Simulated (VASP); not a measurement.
RbBr: equation of state with PBE

The system is RbBr.

```
CELL_PARAMETERS angstrom
0.00000 3.42700 3.42700
3.42700 0.00000 3.42700
3.42700 3.42700 0.00000
ATOMIC_POSITIONS crystal
Rb 0.00000 0.00000 0.00000
Br 0.50000 0.50000 0.50000
```

| Quantity | Value |
| --- | --- |
| Program | VASP 6.6.1 |
| Task | equation of state |
| Functional | PBE |
| Potentials or basis | VASP PAW PBE potentials, release 64 (Rb_sv, Br) |
| Cutoff | 520 eV |
| k mesh | 7 × 7 × 7 |
| Occupations | fermi-dirac, width 0.05 eV |
| Spin | no spin polarisation |

```
Equilibrium volume : 43.29 Å³/atom (rough: see the caveat)
Bulk modulus       : 11.8 GPa (rough)
```

Energy against volume, from the lowest point:
```csv
volume (Å³/atom),energy (meV/atom)
37.833,32.85
38.638,22.78
39.443,14.83
40.248,8.77
41.053,4.39
41.858,1.52
42.663,0.00
```

All runs of the series together: 120 s on 1 thread of Intel(R) Xeon(R) Platinum 8559C (Emerald Rapids), on a shared host.

Caveat: the minimum lies near or beyond the end of the volumes run.
